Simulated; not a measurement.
Runs of the program on TaP. The structure is tetragonal, space group I4_1md (No. 109). The conventional cell has a = 3.325 Å, b = 3.325 Å, c = 11.401 Å, α = 90.00°, β = 90.00°, γ = 90.00°. Ta (site symmetry 2mm) has 6 P at 2.53 to 2.54 Å as nearest neighbours. Around P (site symmetry 2mm) lie 6 Ta at 2.53 to 2.54 Å. The cell is a database's computed one.

```tsv
task	level	spin	cell	k mesh	points for each segment of the path	gap on the mesh (eV)	pressure (GPa)	relaxed volume (Å³/atom)	largest force (eV/Å)
band structure	PBEsol	SOC, no magnetisation	as given	8 × 8 × 8	14	none	(a)	-	0.02
band structure	PBE	SOC, no magnetisation	as given	8 × 8 × 8	14	none	(b)	-	0.02
relaxation of cell and atoms	PBEsol	off	relaxed	11 × 11 × 11	-	none	0.0	15.44	-
band structure	RPBE	off	as given	11 × 11 × 11	14	none	4.6	-	0.01
relaxation of cell and atoms	LDA	off	relaxed	11 × 11 × 11	-	none	0.0	15.17	-
band structure	LDA	off	as given	11 × 11 × 11	14	none	-7.9	-	0.01
band structure	LDA	SOC, no magnetisation	as given	8 × 8 × 8	14	none	-8.0	-	0.02
relaxation of cell and atoms	RPBE	off	relaxed	11 × 11 × 11	-	none	0.0	16.11	-
band structure	PBEsol	off	as given	11 × 11 × 11	14	none	(c)	-	0.01
```

Alike in all rows: potentials or basis built-in PAW; cutoff (eV) 420; smearing fermi-dirac 0.05 eV.

**Question.** Fill in the values left out.

**Answer.** (a) -4.3; (b) 1.6; (c) -4.2.

Caveats: the PAW data sets come from PBE, with cores solved anew for the run's functional, which leaves a small shift of forces and pressure (some runs); the plane-wave basis is chosen anew once the cell has moved, so the energies of steps on either side of that aren't comparable (some runs); spin-orbit coupling is left out, which moves the levels of the heavy elements (some runs).

A k mesh can miss the band edges, and rows without SOC leave out spin-orbit coupling on Ta.

A gap of «none» marks a metal or a gap under the smearing width.

Cost: 9 timed runs behind this (inputs of 4 atoms) took 30 s to 2.4 min of wall time each (median 84 s), on one thread of Intel Xeon at 2.3 GHz. Of these: LDA band structure, 30 s; PBEsol band structure, 36 s; PBEsol cell relaxation, 81 s; LDA cell relaxation, 1.8 min; LDA band structure with spin-orbit coupling, 2.1 min; PBE band structure with spin-orbit coupling, 2.4 min. The times give a sense of scale, and aren't a controlled comparison. The hosts were shared, so the times are rough. The program was a development build.
